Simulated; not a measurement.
# CaSi2: straining the crystal, a shear that moves c along a

The task here is to estimate one member of a computed series from the others.

Computed with an electronic-structure code (DFT PBE, scalar-relativistic, plane waves, PAW, unless a step's input says otherwise).

**The starting structure**

It takes space group P-3m1 (No. 164, trigonal). Conventional cell: a = 3.850 Å, b = 3.850 Å, c = 5.200 Å, α = 90.00°, β = 90.00°, γ = 120.00°. Around Ca (site symmetry -3m) lie 6 Si at 3.04 Å. Si (site symmetry 3m) has 3 Si at 2.45 Å and 3 Ca at 3.04 Å as nearest neighbours.

Coordinates:

```xyz
3
Lattice="3.8500 0.0000 0.0000 -1.9250 3.3342 0.0000 0.0000 0.0000 5.2000" Properties=species:S:1:pos:R:3 pbc="T T T"
Ca    0.0000    0.0000    0.0000
Si    0.0000    2.2228    2.0800
Si    1.9250    1.1114    3.1200
```

Source of the structure: the Crystallography Open Database.

The first run:

(A quick probe on a coarse mesh, which set the mesh and smearing, is not shown.)

input.yaml

```yaml
crystal:
  lattice:
    - [3.8500009506, 0.0, 0.0]
    - [-1.9250004753, 3.3341986279, 0.0]
    - [0.0, 0.0, 5.2]
  atoms:
    - { symbol: Ca, position: [0.0, 0.0, 0.0] }
    - { symbol: Si, position: [0.3333333333, 0.6666666667, 0.4] }
    - { symbol: Si, position: [0.6666666667, 0.3333333333, 0.6] }
basis:
  ecutwfc: 420
kpoints:
  mp_grid: { grid: [6, 6, 4] }
hamiltonian:
  xc: pbe
scf:
  occupations: { method: gaussian, width: 0.1 }
output:
  forces: true
  stress: true
  eigenvalues: true
relax:
  adjacent_minimum: "off"
  f_tol: 0.05
  max_steps: 80
  cell: { stress_tol: 0.5 }
```

Among the steps run: Rough relaxation on the coarse mesh; Relaxing cell and atoms; Zero strain; The cell strained by +1.0 %; Strain +2.0 %; The cell strained by +3.0 %; Strain +4.0 %; At +6.0 %.

One of the session's tables, all rows but one given; the rest of the session is left out.

It belongs to the step «Energy and stress against strain (a metal throughout)». Lengths are those of the vectors of the cell that was run; stresses in GPa:

| strain (%) | ΔE (meV/atom) |
| --- | --- |
| +0.0 | 0.0 |
| +1.0 | 0.3 |
| +2.0 | 1.1 |
| +3.0 | ? |
| +4.0 | 4.4 |
| +6.0 | 9.8 |

Q: Estimate the row for strain (%) = +3.0 from the others.

Worked estimate for «ΔE (meV/atom)». A straight line through the neighbours (2.0, 1.1) and (4.0, 4.4) gives 1.1 + (4.4 − 1.1) × (3.0 − 2.0) / (4.0 − 2.0) = 2.8; a parabola fitted to 4 rows on both sides gives 2.5.

As computed: ΔE (meV/atom): 2.5. In «ΔE (meV/atom)» the line misses by +0.3 and the parabola by 0.0.

ΔE is over the unstrained cell. Stress in GPa, positive in compression, on the Cartesian axes of the input. 

Limits of these values: Warnings in the runs' records: stress scf threshold loose.

Wall time of the runs with 3 atoms in the input: PBE single point (2 runs), 2.3 to 5 s each; PBE cell relaxation (2 runs), 6.1 to 39 s each; PBE relaxation (5 runs), 78 to 84 s each. They ran on one thread of Arm Neoverse V1 (where recorded). This isn't a like-for-like benchmark. Some hosts were shared, so the times are rough. The program was a development build.
